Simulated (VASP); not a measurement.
The system is CaH2O2 (Portlandite).

```xyz
5
Lattice="3.5890 0.0000 0.0000 -1.7945 3.1082 0.0000 0.0000 0.0000 4.9110" Properties=species:S:1:pos:R:3 pbc="T T T"
Ca    0.0000    0.0000    0.0000
O     1.7945    1.0361    1.1497
O     0.0000    2.0721    3.7613
H     1.7945    1.0361    2.1044
H     0.0000    2.0721    2.8066
```

Base run:

```yaml
Program: VASP 6.6.1
Functional: PBEsol
Potentials_or_basis: VASP PAW PBE potentials, release 64 (Ca_sv, O, H)
Cutoff: 520 eV
k_mesh: 10 × 10 × 6
Occupations: gaussian, width 0.02 eV
Spin: no spin polarisation
```

Its results: band gap on the k mesh 4.07 eV, direct; pressure 0.6 GPa; largest force 1.211 eV/Å.

Problem. The run is repeated on the same cell with these changes: functional from PBEsol to LDA; potentials or basis from VASP PAW PBE potentials, release 64 (Ca_sv, O, H) to VASP PAW LDA potentials, release 64 (Ca_sv, O, H). What comes out?

Solution. Band gap on the k mesh 3.93 eV, direct; pressure -2.0 GPa; largest force 1.468 eV/Å.

Caveats: the PAW data sets were made with another functional, which shifts forces and pressure a little (some runs); forces of over 1 eV/Å show positions far from the minimum, so gaps and moduli don't describe the material at rest (some runs).

Wall-clock times with 5 atoms in the input: PBEsol band structure, 68 s; LDA band structure, 70 s. They ran on 2 MPI ranks of Intel Xeon Platinum 8259CL (Skylake/Cascade Lake). Launch command: `mpirun -np 2 vasp_std > vasp.out`. This isn't a like-for-like benchmark. The hosts were shared, so the times are rough.
